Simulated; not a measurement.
# LaCuSb2: elastic constants, part 2 of 2

Aim: for LaCuSb2, relax to small forces and stress and compute the elastic constants.

DFT PBE, scalar-relativistic, plane waves, PAW. The steps go on from the part before.

### Step 3. Strained cells: the elastic tensor

The input, input.yaml:

```yaml
crystal:
  lattice:
    - [4.4168318451, 0.0, 0.0]
    - [0.0, 4.4168318451, 0.0]
    - [0.0, 0.0, 10.347623298]
  atoms:
    - { symbol: La, position: [0.0, 0.5, 0.7480291867] }
    - { symbol: La, position: [0.5, 0.0, 0.2519708133] }
    - { symbol: Cu, position: [0.5, 0.5, 0.5] }
    - { symbol: Cu, position: [0.0, 0.0, 0.5] }
    - { symbol: Sb, position: [0.5, 0.5, 0.0] }
    - { symbol: Sb, position: [0.0, 0.0, 0.0] }
    - { symbol: Sb, position: [0.0, 0.5, 0.3524838124] }
    - { symbol: Sb, position: [0.5, 0.0, 0.6475161876] }
basis:
  ecutwfc: 420
kpoints:
  mp_grid: { grid: [8, 8, 4] }
hamiltonian:
  xc: pbe
scf:
  occupations: { method: fermi_dirac, width: 0.15 }
output:
  forces: true
  stress: true
  eigenvalues: true
elastic:
  mode: relaxed_ion
  amplitude: 0.005
  stencil: two_point
```

The run is started by

```sh
dft run input.yaml --threads 4 --pin off --max-ram 10240MiB --backend cpu --events-out ev --progress --plain --runs-dir out
```

Standard output:

```text
Warning: RAYON_NUM_THREADS=4 ignored (pool sized by the plan → 4); use --threads N
band count auto-derived: 77 (N_el = 120.0; filled up to band 60; 72 by the electrons, moments and atoms)
Engine: dft, x86_64-unknown-linux-gnu
Pseudopotentials: kind: paw
Pseudopotential: La, paw, valence charge 11, recommended cutoff 420 eV (normal), La.paw
Pseudopotential: Cu, paw, valence charge 19, recommended cutoff 420 eV (normal), Cu.paw
Pseudopotential: Sb, paw, valence charge 15, recommended cutoff 420 eV (normal), Sb.paw
Functional definition: PBE
  parameter kappa = 0.804
  parameter beta = 0.06672455060314922
  exchange = pbe_x(kappa = kappa, mu = beta*pi^2/3)
  correlation = pbe_c(beta = beta)
Crystal: 8 atoms, lattice volume = 201.866 Å³
Basis set: ecut = 420 eV, 3947 PW (Γ), exchange–correlation on 60×60×144 points (8 copies of the dense FFT grid, shifted against one another)
Bands: 77, of which v1, the nominal top of the filled ones, is band 60 counted from 1 (59 counted from 0)
Symmetry: 16 space group operations
Space group: P4/nmm (ITA 129), of the structure as read, at distance tolerance 5.9e-5 Å
k-points: 45 of 256
Non-local potential: La, projectors of the file, l = 0: 3, l = 1: 2, l = 2: 2, l = 3: 3
Non-local potential: Cu, projectors of the file, l = 0: 3, l = 1: 2, l = 2: 3, l = 3: 1
Non-local potential: Sb, projectors of the file, l = 0: 2, l = 1: 2, l = 2: 2, l = 3: 2
PAW form: soft (Blöchl's): semilocal exchange-correlation on the pseudo side does not see the compensation charge
PAW one-centre angular grid: La, 590 points (default); XC on 64 Gauss nodes
PAW one-centre angular grid: Cu, 590 points (default); XC on 64 Gauss nodes
PAW one-centre angular grid: Sb, 590 points (default); XC on 64 Gauss nodes
Initial density: superposition of atomic densities (neutral atoms: chi_scale 0, normalization atom), corrected by the library's trained network
Initial wavefunctions: pseudopotential atomic-orbital guess
Functional: x = pbe(κ = 0.804, μ = 0.2195149727645171), c = pbe(β = 0.06672455060314922)
SCF iter   1: F=—  HF=-51694.440148 eV  |F-HF|=—  |Δ(HF+E_count)|=         —  Δρ=4.27e-3  dr2=1.16e-1  ethr=1.77e-3  ⟨swp⟩=6.1  Hψ=12950  notcnv=0
preconditioner: auto → Kerker (q_TF=auto, 2.502 Å⁻¹)  [metal: Δε(μ)=0.034 eV  Ē_g=8.183 eV  σ=0.150 eV  W_gap=0.06  n_scr=56 (ndim 8)  ℏωp=20.2 eV  f_vac=0.000  D(μ)=2.67/eV (n_scr^D=16)]
SCF iter   2: F=—  HF=-51694.438863 eV  |F-HF|=—  |Δ(HF+E_count)|=   1.29e-3  Δρ=3.57e-3  dr2=3.60e-2  ethr=9.69e-5  ⟨swp⟩=2.0  Hψ=6341  notcnv=0
SCF iter   3: F=—  HF=-51694.436361 eV  |F-HF|=—  |Δ(HF+E_count)|=   2.50e-3  Δρ=2.44e-3  dr2=3.83e-2  ethr=3.00e-5  ⟨swp⟩=2.0  Hψ=4574  notcnv=0
SCF iter   4: F=—  HF=-51694.433581 eV  |F-HF|=—  |Δ(HF+E_count)|=   2.78e-3  Δρ=4.87e-4  dr2=3.22e-3  ethr=3.00e-5  ⟨swp⟩=2.0  Hψ=3900  notcnv=0
SCF iter   5: F=—  HF=-51694.433458 eV  |F-HF|=—  |Δ(HF+E_count)|=   1.23e-4  Δρ=5.77e-4  dr2=5.82e-4  ethr=2.68e-6  ⟨swp⟩=2.0  Hψ=4223  notcnv=0
SCF iter   6: F=—  HF=-51694.433371 eV  |F-HF|=—  |Δ(HF+E_count)|=   8.73e-5  Δρ=2.20e-4  dr2=1.05e-4  ethr=4.85e-7  ⟨swp⟩=2.0  Hψ=4437  notcnv=0
SCF iter   7: F=—  HF=-51694.433371 eV  |F-HF|=—  |Δ(HF+E_count)|=   8.21e-8  Δρ=1.11e-4  dr2=3.61e-5  ethr=8.74e-8  ⟨swp⟩=1.2  Hψ=3583  notcnv=0
SCF iter   8: F=—  HF=-51694.433384 eV  |F-HF|=—  |Δ(HF+E_count)|=   1.27e-5  Δρ=2.62e-5  dr2=1.32e-6  ethr=3.01e-8  ⟨swp⟩=2.0  Hψ=4306  notcnv=0
SCF iter   9: F=—  HF=-51694.433379 eV  |F-HF|=—  |Δ(HF+E_count)|=   4.71e-6  Δρ=6.93e-6  dr2=2.64e-7  ethr=1.10e-9  ⟨swp⟩=2.0  Hψ=5405  notcnv=0
SCF iter  10: F=—  HF=-51694.433379 eV  |F-HF|=—  |Δ(HF+E_count)|=   1.00e-8  Δρ=6.89e-6  dr2=9.30e-8  ethr=2.20e-10  ⟨swp⟩=2.0  Hψ=5668  notcnv=0
SCF iter  11: F=—  HF=-51694.433379 eV  |F-HF|=—  |Δ(HF+E_count)|=   7.91e-9  Δρ=1.22e-6  dr2=5.41e-9  ethr=7.75e-11  ⟨swp⟩=2.1  Hψ=4710  notcnv=0
SCF iter  12: F=—  HF=-51694.433379 eV  |F-HF|=—  |Δ(HF+E_count)|=  4.95e-10  Δρ=3.59e-7  dr2=4.08e-10  ethr=4.51e-12  ⟨swp⟩=2.0  Hψ=5825  notcnv=0
SCF iter  13: F=—  HF=-51694.433379 eV  |F-HF|=—  |Δ(HF+E_count)|=  7.28e-12  Δρ=8.78e-8  dr2=2.86e-11  ethr=3.40e-13 (applied; sched 1.00e-12)  ⟨swp⟩=2.0  Hψ=5884  notcnv=0
SCF iter  14: F=—  HF=-51694.433379 eV  |F-HF|=—  |Δ(HF+E_count)|=    0.00e0  Δρ=8.95e-8  dr2=1.41e-11  ethr=2.38e-14 (applied; sched 1.00e-12)  ⟨swp⟩=2.0  Hψ=5960  notcnv=0
SCF iter  15: F=—  HF=-51694.433379 eV  |F-HF|=—  |Δ(HF+E_count)|=  7.28e-12  Δρ=6.90e-8  dr2=6.82e-12  ethr=1.17e-14 (applied; sched 1.00e-12)  ⟨swp⟩=2.0  Hψ=6110  notcnv=0
SCF iter  16: F=—  HF=-51694.433379 eV  |F-HF|=—  |Δ(HF+E_count)|=  1.46e-11  Δρ=8.76e-9  dr2=1.64e-13  ethr=5.69e-15 (applied; sched 1.00e-12)  ⟨swp⟩=2.0  Hψ=4234  notcnv=0
SCF iter  17: F=-51694.433379 eV  HF=-51694.433379 eV  |F-HF|=1.46e-11  |Δ(HF+E_count)|=    0.00e0  Δρ=4.69e-9  dr2=3.82e-14  ethr=1.00e-12  ⟨swp⟩=4.0  Hψ=11713  notcnv=0
SCF 1 converged in 17 iterations: F = -51694.433379 eV  dr2 = 3.82e-14
relax step   1: F+E_penalty+E_count = -51694.43337885 eV  Δ(F+E_penalty+E_count) = +0.000e0 eV  max|allowed force component| = 3.633e-4 eV/Å  Δτ_max = 0.0000 Å  (17 SCF iters, accepted)
[... from here on, the SCF cycles and remarks between the steps are left out ...]
relax step   2: F+E_penalty+E_count = -51694.43337887 eV  Δ(F+E_penalty+E_count) = -2.343e-8 eV  max|allowed force component| = 1.354e-4 eV/Å  Δτ_max = 0.0001 Å  (13 SCF iters, accepted)
relax step   3: F+E_penalty+E_count = -51694.43337888 eV  Δ(F+E_penalty+E_count) = -4.424e-9 eV  max|allowed force component| = 8.594e-7 eV/Å  Δτ_max = 0.0000 Å  (9 SCF iters, accepted)
relax step   1: F+E_penalty+E_count = -51694.43143861 eV  Δ(F+E_penalty+E_count) = +0.000e0 eV  max|allowed force component| = 1.561e-2 eV/Å  Δτ_max = 0.0000 Å  (16 SCF iters, accepted)
relax step   2: F+E_penalty+E_count = -51694.43154580 eV  Δ(F+E_penalty+E_count) = -1.072e-4 eV  max|allowed force component| = 3.745e-3 eV/Å  Δτ_max = 0.0031 Å  (13 SCF iters, accepted)
relax step   3: F+E_penalty+E_count = -51694.43155184 eV  Δ(F+E_penalty+E_count) = -6.044e-6 eV  max|allowed force component| = 1.792e-3 eV/Å  Δτ_max = 0.0008 Å  (10 SCF iters, accepted)
relax step   4: F+E_penalty+E_count = -51694.43155270 eV  Δ(F+E_penalty+E_count) = -8.609e-7 eV  max|allowed force component| = 2.354e-4 eV/Å  Δτ_max = 0.0005 Å  (10 SCF iters, accepted)
relax step   5: F+E_penalty+E_count = -51694.43155273 eV  Δ(F+E_penalty+E_count) = -2.896e-8 eV  max|allowed force component| = 2.201e-5 eV/Å  Δτ_max = 0.0000 Å  (10 SCF iters, accepted)
relax step   1: F+E_penalty+E_count = -51694.43149258 eV  Δ(F+E_penalty+E_count) = +0.000e0 eV  max|allowed force component| = 1.504e-2 eV/Å  Δτ_max = 0.0000 Å  (16 SCF iters, accepted)
relax step   2: F+E_penalty+E_count = -51694.43159860 eV  Δ(F+E_penalty+E_count) = -1.060e-4 eV  max|allowed force component| = 8.736e-4 eV/Å  Δτ_max = 0.0026 Å  (13 SCF iters, accepted)
relax step   3: F+E_penalty+E_count = -51694.43159882 eV  Δ(F+E_penalty+E_count) = -2.173e-7 eV  max|allowed force component| = 1.735e-5 eV/Å  Δτ_max = 0.0002 Å  (10 SCF iters, accepted)
relax step   1: F+E_penalty+E_count = -51694.43198696 eV  Δ(F+E_penalty+E_count) = +0.000e0 eV  max|allowed force component| = 2.305e-2 eV/Å  Δτ_max = 0.0000 Å  (16 SCF iters, accepted)
relax step   2: F+E_penalty+E_count = -51694.43213809 eV  Δ(F+E_penalty+E_count) = -1.511e-4 eV  max|allowed force component| = 1.937e-3 eV/Å  Δτ_max = 0.0037 Å  (14 SCF iters, accepted)
relax step   3: F+E_penalty+E_count = -51694.43213885 eV  Δ(F+E_penalty+E_count) = -7.623e-7 eV  max|allowed force component| = 1.232e-5 eV/Å  Δτ_max = 0.0003 Å  (11 SCF iters, accepted)
relax step   1: F+E_penalty+E_count = -51694.43204359 eV  Δ(F+E_penalty+E_count) = +0.000e0 eV  max|allowed force component| = 2.267e-2 eV/Å  Δτ_max = 0.0000 Å  (16 SCF iters, accepted)
relax step   2: F+E_penalty+E_count = -51694.43219035 eV  Δ(F+E_penalty+E_count) = -1.468e-4 eV  max|allowed force component| = 8.428e-4 eV/Å  Δτ_max = 0.0035 Å  (14 SCF iters, accepted)
relax step   3: F+E_penalty+E_count = -51694.43219048 eV  Δ(F+E_penalty+E_count) = -1.280e-7 eV  max|allowed force component| = 1.135e-5 eV/Å  Δτ_max = 0.0001 Å  (11 SCF iters, accepted)
relax step   1: F+E_penalty+E_count = -51694.43263075 eV  Δ(F+E_penalty+E_count) = +0.000e0 eV  max|allowed force component| = 1.881e-2 eV/Å  Δτ_max = 0.0000 Å  (16 SCF iters, accepted)
relax step   2: F+E_penalty+E_count = -51694.43277593 eV  Δ(F+E_penalty+E_count) = -1.452e-4 eV  max|allowed force component| = 1.200e-2 eV/Å  Δτ_max = 0.0027 Å  (13 SCF iters, accepted)
relax step   3: F+E_penalty+E_count = -51694.43285669 eV  Δ(F+E_penalty+E_count) = -8.076e-5 eV  max|allowed force component| = 3.174e-3 eV/Å  Δτ_max = 0.0046 Å  (13 SCF iters, accepted)
relax step   4: F+E_penalty+E_count = -51694.43289106 eV  Δ(F+E_penalty+E_count) = -3.436e-5 eV  max|allowed force component| = 8.950e-3 eV/Å  Δτ_max = 0.0098 Å  (14 SCF iters, accepted)
relax step   5: F+E_penalty+E_count = -51694.43290507 eV  Δ(F+E_penalty+E_count) = -1.401e-5 eV  max|allowed force component| = 8.872e-4 eV/Å  Δτ_max = 0.0022 Å  (12 SCF iters, accepted)
relax step   6: F+E_penalty+E_count = -51694.43290545 eV  Δ(F+E_penalty+E_count) = -3.853e-7 eV  max|allowed force component| = 7.928e-5 eV/Å  Δτ_max = 0.0004 Å  (11 SCF iters, accepted)
relax step   7: F+E_penalty+E_count = -51694.43290545 eV  Δ(F+E_penalty+E_count) = -1.572e-9 eV  max|allowed force component| = 1.214e-5 eV/Å  Δτ_max = 0.0000 Å  (8 SCF iters, accepted)
relax step   1: F+E_penalty+E_count = -51694.43263075 eV  Δ(F+E_penalty+E_count) = +0.000e0 eV  max|allowed force component| = 1.881e-2 eV/Å  Δτ_max = 0.0000 Å  (16 SCF iters, accepted)
relax step   2: F+E_penalty+E_count = -51694.43290414 eV  Δ(F+E_penalty+E_count) = -2.734e-4 eV  max|allowed force component| = 1.220e-3 eV/Å  Δτ_max = 0.0155 Å  (13 SCF iters, accepted)
relax step   3: F+E_penalty+E_count = -51694.43290542 eV  Δ(F+E_penalty+E_count) = -1.273e-6 eV  max|allowed force component| = 3.058e-4 eV/Å  Δτ_max = 0.0004 Å  (12 SCF iters, accepted)
relax step   4: F+E_penalty+E_count = -51694.43290545 eV  Δ(F+E_penalty+E_count) = -3.554e-8 eV  max|allowed force component| = 4.021e-5 eV/Å  Δτ_max = 0.0001 Å  (11 SCF iters, accepted)
relax step   1: F+E_penalty+E_count = -51694.43271675 eV  Δ(F+E_penalty+E_count) = +0.000e0 eV  max|allowed force component| = 3.138e-4 eV/Å  Δτ_max = 0.0000 Å  (14 SCF iters, accepted)
relax step   2: F+E_penalty+E_count = -51694.43271678 eV  Δ(F+E_penalty+E_count) = -2.961e-8 eV  max|allowed force component| = 1.560e-5 eV/Å  Δτ_max = 0.0001 Å  (10 SCF iters, accepted)
relax step   1: F+E_penalty+E_count = -51694.43271675 eV  Δ(F+E_penalty+E_count) = +0.000e0 eV  max|allowed force component| = 3.139e-4 eV/Å  Δτ_max = 0.0000 Å  (14 SCF iters, accepted)
relax step   2: F+E_penalty+E_count = -51694.43271677 eV  Δ(F+E_penalty+E_count) = -2.445e-8 eV  max|allowed force component| = 1.411e-4 eV/Å  Δτ_max = 0.0001 Å  (11 SCF iters, accepted)
relax step   3: F+E_penalty+E_count = -51694.43271678 eV  Δ(F+E_penalty+E_count) = -5.224e-9 eV  max|allowed force component| = 1.179e-7 eV/Å  Δτ_max = 0.0000 Å  (10 SCF iters, accepted)
iter 1 solved again at ethr=1.00e-12 eV; its pass at ethr=3.10e-3 eV (dr2=2.62e-10 eV) is discarded
SCF iter   1: F=—  HF=-51694.432705 eV  |F-HF|=—  |Δ(HF+E_count)|=         —  Δρ=8.28e-7  dr2=2.90e-10  ethr=1.00e-12  ⟨swp⟩=2.4  Hψ=20978  notcnv=0
SCF iter   2: F=—  HF=-51694.432717 eV  |F-HF|=—  |Δ(HF+E_count)|=   1.15e-5  Δρ=4.74e-7  dr2=1.63e-10  ethr=2.42e-13 (applied; sched 1.00e-12)  ⟨swp⟩=4.0  Hψ=12216  notcnv=0
SCF iter   3: F=—  HF=-51694.432717 eV  |F-HF|=—  |Δ(HF+E_count)|=  7.28e-12  Δρ=2.70e-7  dr2=3.60e-11  ethr=1.36e-13 (applied; sched 1.00e-12)  ⟨swp⟩=2.0  Hψ=8339  notcnv=0
SCF iter   4: F=—  HF=-51694.432717 eV  |F-HF|=—  |Δ(HF+E_count)|=  2.91e-11  Δρ=2.12e-7  dr2=1.74e-11  ethr=3.00e-14 (applied; sched 1.00e-12)  ⟨swp⟩=2.0  Hψ=5700  notcnv=0
SCF iter   5: F=—  HF=-51694.432717 eV  |F-HF|=—  |Δ(HF+E_count)|=  2.18e-11  Δρ=1.04e-7  dr2=4.57e-12  ethr=1.45e-14 (applied; sched 1.00e-12)  ⟨swp⟩=2.0  Hψ=6203  notcnv=0
SCF iter   6: F=—  HF=-51694.432717 eV  |F-HF|=—  |Δ(HF+E_count)|=  1.46e-11  Δρ=8.49e-8  dr2=3.05e-12  ethr=3.81e-15 (applied; sched 1.00e-12)  ⟨swp⟩=1.2  Hψ=4866  notcnv=0
SCF iter   7: F=—  HF=-51694.432717 eV  |F-HF|=—  |Δ(HF+E_count)|=  2.91e-11  Δρ=7.35e-8  dr2=2.28e-12  ethr=2.54e-15 (applied; sched 1.00e-12)  ⟨swp⟩=1.0  Hψ=4851  notcnv=0
SCF iter   8: F=—  HF=-51694.432717 eV  |F-HF|=—  |Δ(HF+E_count)|=  1.46e-11  Δρ=5.90e-8  dr2=1.48e-12  ethr=1.90e-15 (applied; sched 1.00e-12)  ⟨swp⟩=1.0  Hψ=4851  notcnv=0
SCF iter   9: F=—  HF=-51694.432717 eV  |F-HF|=—  |Δ(HF+E_count)|=  7.28e-12  Δρ=5.61e-8  dr2=1.33e-12  ethr=1.23e-15 (applied; sched 1.00e-12)  ⟨swp⟩=1.0  Hψ=4851  notcnv=0
SCF iter  10: F=-51694.432717 eV  HF=-51694.432717 eV  |F-HF|=0.00e0  |Δ(HF+E_count)|=  7.28e-12  Δρ=3.63e-10  dr2=6.22e-16  ethr=1.00e-12  ⟨swp⟩=3.2  Hψ=20827  notcnv=0
SCF 42 converged in 10 iterations: F = -51694.432717 eV  dr2 = 6.22e-16
SCF converged after 10 iterations
Free energy (F): -51694.433379 eV
Harris-Foulkes:  -51694.433379 eV  (|F-HF|=1.46e-11)
Internal energy: -51694.245129 eV  (E = F + TS)
E sigma→0 (E₀):  -51694.339254 eV
Entropy (-TS):   -0.188250 eV (-23.531 meV/atom)
Fermi energy:    12.016204 eV
--- Per-component energies (eV) ---
  E_band       = -1503.548142
  E_kinetic    = 1814.209274
  E_local      = -20647.944998  (includes V_loc(G=0)·N_el)
  E_nonlocal   = 2432.574764
  E_hartree    = 9421.527009
  E_xc         = -1011.853339
  E_vxc        = -912.063457  (∫ρ·V_xc dr)
  E_paw        = -32473.862450  (= ΣΔE_a)
  E_vpaw       = -3033.378332  (= ΣTr[D̂ρ^β])
  E_aug_tail   = 0.000567  (compensation charges beyond the density's cutoff)
  E_ewald      = -11228.895958
  E_smearing   = -0.188250  (= −TS)
  E_closure    = 0.000000  (closes the sum)
  Σ components = -51694.433379   (vs F -51694.433379, Δ=0.00e0)
--- Forces (eV/Å), atoms counted from 1 ---
  atom   1  La     0.00000000     0.00000000    -0.00000096
  atom   2  La     0.00000000     0.00000000     0.00000096
  atom   3  Cu     0.00000000     0.00000000    -0.00000000
  atom   4  Cu     0.00000000     0.00000000     0.00000000
  atom   5  Sb     0.00000000     0.00000000     0.00000000
  atom   6  Sb     0.00000000     0.00000000     0.00000000
  atom   7  Sb     0.00000000     0.00000000    -0.00000051
  atom   8  Sb     0.00000000     0.00000000     0.00000051
  max |Σ_I F_I| component: 8.67e-19 eV/Å
--- Stress (GPa, compression-positive) ---
        0.000509       0.000000       0.000000
        0.000000       0.000509       0.000000
        0.000000       0.000000       0.002411
  P = ⅓ Tr σ = 0.0011 GPa (0.011 kbar)
--- Band table (eV; the first three rows and the last of 45) ---
  k-point 0: bands = ["-100.6623", "-100.6619", "-58.0712", "-58.0705", "-58.0324", "-58.0324", "-58.0284", "-58.0284", "-20.6608", "-20.6600", "-16.8588", "-16.7898", "-16.6951", "-16.6419", "-16.6419", "-16.6259", "-16.6209", "-16.5980", "-16.5980", "-16.5523", "-16.5523", "-16.5495", "-16.5495", "-16.5431", "-16.5423", "-16.5414", "-16.5414", "-16.5382", "-16.5361", "-16.5347", "-4.5770", "-4.4720", "-4.3482", "-4.3482", "-4.3418", "-4.3418", "0.8710", "1.8383", "2.6243", "5.9049", "7.4556", "7.8094", "8.3323", "8.3323", "8.6696", "8.9462", "8.9462", "9.0280", "9.0448", "9.0448", "9.4186", "9.4317", "9.5345", "9.7167", "10.1245", "10.1245", "10.7668", "11.7071", "11.7642", "12.2992", "12.2992", "13.1985", "13.7957", "13.8325", "13.8325", "13.8401", "13.8401", "13.9324", "14.0088", "14.0169", "14.0304", "14.1073", "14.1073", "14.2843", "14.2843", "14.2944", "14.5515"]
[... 3 lines left out ...]
--- Elastic constants: 4 strain directions × 2 members + reference (group order 16) ---
  dense FFT box of the reference and of every strained cell: 30×30×72
  strains applied: 11, 33, 23, 12; error gains: componentwise 1.00 (the most a stress slope's error grows in a printed constant), spectral 1.41 (1 for all six strains in a standard setting)
  reference relaxed by the batch: 3 steps; max|allowed force component| 3.63e-4 eV/Å at the deck's positions, 8.59e-7 at the last accepted step, 9.60e-7 by the solve of record
  largest displacement 6.3e-5 Å; the constants are those of the deck's cell at these positions:
  atoms:
    - { symbol: La, position: [4.590910014874105e-37, 0.5, 0.7480260350306964] }
    - { symbol: La, position: [0.5, -3.5662721274964058e-37, 0.2519739649693035] }
    - { symbol: Cu, position: [0.5, 0.5, 0.5] }
    - { symbol: Cu, position: [-2.5961928808751822e-36, -1.596838266043167e-38, 0.5] }
    - { symbol: Sb, position: [0.5, 0.5, 7.270426868667247e-37] }
    - { symbol: Sb, position: [3.620830768252881e-36, 1.9694338614532393e-37, 7.270426868667247e-37] }
    - { symbol: Sb, position: [-2.0426222819802176e-36, 0.5, 0.35248986451403075] }
    - { symbol: Sb, position: [0.5, 2.6613971100719447e-38, 0.6475101354859691] }
  C = ∂σ_k/∂η_j (tension-positive GPa; Voigt order 11 22 33 23 13 12):
       114.902     41.465     50.439      0.000      0.000     -0.000
        41.465    114.902     50.439      0.000      0.000     -0.000
        50.436     50.436     77.255      0.000      0.000     -0.000
         0.000      0.000      0.000     30.443      0.000      0.000
         0.000      0.000      0.000      0.000     30.443      0.000
        -0.000     -0.000      0.000      0.000      0.000     42.533
  reference stress σ⁰ (GPa):     -0.001     -0.001     -0.002     -0.000     -0.000     -0.000
  C* (energy form; C + prestress term) asymmetry max|C*_kj − C*_jk| = 4.954e-3 GPa — a small one proves nothing (zero by symmetry where the batch's group is 432, −43m or m−3m); a large one is finite-difference/SCF noise where every solve meets its electron count
  moduli (Voigt/Reuss/Hill, GPa): K = 65.75/64.07/64.91   G = 31.66/28.92/30.29   E = 78.65   ν = 0.298
  mechanically stable: yes (min eigenvalue of sym C = 30.44 GPa)
  the stresses are not corrected for the forces that the relaxations left standing (`elastic.f_tol`)
  strain η (Voigt 11):  stress-route row diagonal C_11 = 114.90 GPa, energy-path curvature d²(F+E_count+ΔE)/dδ²/Ω₀ = 114.90 GPa
         δ    σ_11 (GPa)             F (eV)   n_scf  n_hpsi   n_pw
    -5.000e-3      -0.5836      -51694.4315527      10  114406   3986   relax 5 steps, max|allowed force component| 2.20e-5 eV/Å
     5.000e-3       0.5654      -51694.4315988      10  115804   4022   relax 3 steps, max|allowed force component| 1.74e-5 eV/Å
  strain η (Voigt 33):  stress-route row diagonal C_33 = 77.25 GPa, energy-path curvature d²(F+E_count+ΔE)/dδ²/Ω₀ = 77.27 GPa
         δ    σ_33 (GPa)             F (eV)   n_scf  n_hpsi   n_pw
    -5.000e-3      -0.3928      -51694.4321388      10   68139   3994   relax 3 steps, max|allowed force component| 1.23e-5 eV/Å
     5.000e-3       0.3797      -51694.4321905      10   68321   4042   relax 3 steps, max|allowed force component| 1.14e-5 eV/Å
  strain η (Voigt 23):  stress-route row diagonal C_44 = 30.44 GPa, energy-path curvature d²(F+E_count+ΔE)/dδ²/Ω₀ = 30.43 GPa
         δ    σ_23 (GPa)             F (eV)   n_scf  n_hpsi   n_pw
    -5.000e-3      -0.1522      -51694.4329055      10  136814   4014   relax 7 steps, max|allowed force component| 1.21e-5 eV/Å
     5.000e-3       0.1522      -51694.4329055      10  136625   4014   relax 4 steps, max|allowed force component| 4.02e-5 eV/Å
  strain η (Voigt 12):  stress-route row diagonal C_66 = 42.53 GPa, energy-path curvature d²(F+E_count+ΔE)/dδ²/Ω₀ = 42.54 GPa
         δ    σ_12 (GPa)             F (eV)   n_scf  n_hpsi   n_pw
    -5.000e-3      -0.2127      -51694.4327168      10   95586   4010   relax 2 steps, max|allowed force component| 1.56e-5 eV/Å
     5.000e-3       0.2127      -51694.4327168      10   95658   4010   relax 3 steps, max|allowed force component| 1.18e-7 eV/Å
```

Run time: 20 min. Hardware: 4 threads of Intel Xeon at 2.70GHz, shared host; peak memory 1.6 GiB.

What follows for a polycrystal (Hill averages; density 7.337 g/cm³):

| quantity | value |
| --- | --- |
| bulk modulus B | 64.9 GPa |
| shear modulus G | 30.3 GPa |
| B/G | 2.14 |
| universal anisotropy index | 0.50 |
| sound speeds v_l, v_t | 3788, 2032 m/s |
| Debye temperature Θ | 230 K |

Young's modulus by Cartesian direction:

| direction | E (GPa) |
| --- | --- |
| (1, 0, 0) | 81 |
| (0, 1, 0) | 81 |
| (0, 0, 1) | 45 |
| (1, 1, 0) | 88 |
| (1, 0, 1) | 75 |
| (0, 1, 1) | 75 |
| (1, 1, 1) | 86 |

### Step 4. What came out

What follows sums up all 2 parts.

| quantity | value |
| --- | --- |
| C11, C12, C44 (relaxed-ion) | 115, 41, 30 GPa |
| C33, C13, C66 (relaxed-ion) | 77, 50, 43 GPa |
| B, G, E (Hill) (relaxed-ion) | 65, 30, 79 GPa |
| Poisson ratio (relaxed-ion) | 0.30 |
| Debye temperature | 230 K |

In words: The tensor is positive definite (least eigenvalue 30 GPa), so the crystal resists every homogeneous strain. By Pugh's rule of thumb B/G = 2.14 (over 1.75) points to a ductile solid; Young's modulus ranges from about 45 to 90 GPa with direction. Against the measured Debye temperature of LaCuSb2, 231 K (“Electronic and magnetic properties of LaCuxSb2 tuned by Cu occupancy”, 2024, arxiv:2410.14909), the calculated 230 K is off by -0.3 %. The runs treat La, Sb without spin-orbit coupling.
